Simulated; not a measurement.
## Cr2B

Level of theory: DFT, r²SCAN, scalar-relativistic, collinear spin; plane waves to 500 eV with PAW datasets, Γ-centred 8×8×8 mesh, 0.05 eV Gaussian smearing; PAW files: the program's generated set soft_2.

```
CELL_PARAMETERS angstrom
-2.55325 2.55325 2.12416
2.55325 -2.55325 2.12416
2.55325 2.55325 -2.12416
ATOMIC_POSITIONS crystal
Cr 0.66596 0.16596 0.83191
Cr 0.16596 0.33404 0.50000
Cr 0.33404 0.83404 0.16809
Cr 0.83404 0.66596 0.50000
B 0.25000 0.25000 0.00000
B 0.75000 0.75000 0.00000
```

The chain of runs began from a cell as deposited in COD, expanded in volume.

Magnetic state: non-magnetic, site spin moments none.

The run above is the reference. The same cell was run again with other input settings; several of them aren't fit for production, so the rows show the settings' effect and aren't properties of the material.

| keys changed | outcome | ΔE (meV/atom) | P (GPa) | gap on the mesh (eV) | cell moment (μB) | largest force component (eV/Å) | SCF iterations | rough core-seconds | new warnings |
| --- | --- | --- | --- | --- | --- | --- | --- | --- | --- |
| none (reference) | converged | 0.0 | 0.0 | metal | 0.00 | 0.005 | – | – | – |
| kpoints.mp_grid.shift: [0.5, 0.5, 0.5]; scf.occupations.method: "gaussian" → "methfessel_paxton"; scf.occupations.width: 0.05 → 0.2; hamiltonian.hubbard: {"sites": [{"species": "Cr", "l": "d", "u_eff": 8.0}], "double_counting": "fll"} | converged | – | 117.1 | metal | 16.28 | 0.416 | 20 | 140 | filled band counts differ across k points; other magnetic order |
| hamiltonian.hubbard: {"sites": [{"species": "Cr", "l": "d", "u_eff": 8.0}], "double_counting": "fll"}; scf.initial_density.chi_scale: 0.3 | converged | – | 117.4 | metal | 16.31 | 0.405 | 18 | 150 | filled band counts differ across k points; other magnetic order |
| scf.initial_density.chi_scale: 0.1; scf.occupations.width: 0.05 → 0.2 | converged | 0.4 | 0.0 | metal | 0.00 | 0.023 | 49 | 300 | – |
| scf.occupations.width: 0.05 → 0.01 | converged | 0.0 | 0.0 | metal | 0.00 | 0.007 | 59 | 400 | – |
| accuracy: "medium"; scf.algorithm: "density_mixing" | converged | 0.0 | 0.0 | metal | 0.00 | 0.005 | 22 | 150 | – |
| accuracy: "medium" | converged | 0.0 | 0.0 | metal | 0.00 | 0.005 | 54 | 400 | – |

ΔE is the energy with the smearing extrapolated to zero. It is left out where the change alters the Hamiltonian or the spin treatment. The varied runs start from atomic densities (corrected by the program's trained start where that serves), with the default search for lower states unless a row changes it.

(1) What happens with these changes: hamiltonian.hubbard: {"sites": [{"species": "Cr", "l": "d", "u_eff": 8.0}], "double_counting": "fll"}; hamiltonian.xc: "r2scan" → "pbesol"?

Answer:

(1) outcome converged, P (GPa) 108.4, gap on the mesh (eV) metal, cell moment (μB) 16.05, largest force component (eV/Å) 0.529, SCF iterations 15, rough core-seconds 80, new warnings filled band counts differ across k points; other magnetic order.

2 further runs (cut off, refused for memory, with changed atoms or starts, or in doubt) are left out.

A lower state of the open shells can't be excluded. The relaxed cell is 5 % smaller in volume than the cell of this structure in the Crystallography Open Database (9.67 Å³/atom, 1953).

Hardware for the timed runs behind this: 4 threads of Arm Neoverse N1. The hosts were shared, and the program was a development build.
